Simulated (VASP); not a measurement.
The system is GeI2.

```
CELL_PARAMETERS angstrom
4.13000 0.00000 0.00000
-2.06500 3.57668 0.00000
0.00000 0.00000 6.79000
ATOMIC_POSITIONS crystal
I 0.66667 0.33333 0.75000
I 0.33333 0.66667 0.25000
Ge 0.00000 0.00000 0.00000
```

```yaml
Program: VASP 6.6.1
Task: single point
Functional: PBE
Potentials_or_basis: VASP PAW PBE potentials, release 64 (I, Ge_d)
Cutoff: 520 eV
k_mesh: 8 × 8 × 4
Occupations: fermi-dirac, width 0.05 eV
Spin: no spin polarisation
```

On this cell: pressure 4.1 GPa; largest force 0.467 eV/Å; band gap on the k mesh 1.89 eV, indirect (least direct gap 1.93 eV).

The same run follows on a disturbed copy (atoms moved at random, drawn with an rms of 0.05 Å):

```
I Ge
1.0
     4.13000    0.00000    0.00000
    -2.06500    3.57668    0.00000
     0.00000    0.00000    6.79000
I Ge
2 1
Direct
  0.67812 0.34138 0.74419
  0.33208 0.66897 0.25166
  0.99329 0.99267 0.00632
```

Question: What does the disturbed cell give?

Answer: The energy moves by -1.4 meV/atom; pressure 3.7 GPa; largest force 0.543 eV/Å; band gap on the k mesh 1.91 eV, indirect (least direct gap 1.93 eV).

Forces in eV/Å, atoms in the order of the input:
```
I   -0.086 -0.070 -0.129
I    0.057 -0.011  0.540
Ge   0.030  0.081 -0.411
```

Stress tensor (GPa, compression positive):
```
 3.72 -0.18  0.36
-0.18  3.85  0.15
 0.36  0.15  3.43
```

Caveats: spin-orbit coupling is left out, which moves the levels of the heavy elements; the cell's inner coordinates are idealised or old, which leaves forces on the atoms; this functional lacks dispersion, which binds the layers, so the pressure and a relaxed spacing across them are unreliable (some runs).

A k mesh can miss the band edges.

Of two timed runs behind this (PBE single point; inputs of 3 atoms), the shorter took 48 s of wall time and the longer 2.9 min, on one MPI rank of Intel Xeon Platinum 8559C (Emerald Rapids). Launch command: `mpirun -np 1 vasp_std > vasp.out`. The hosts were shared with other jobs.
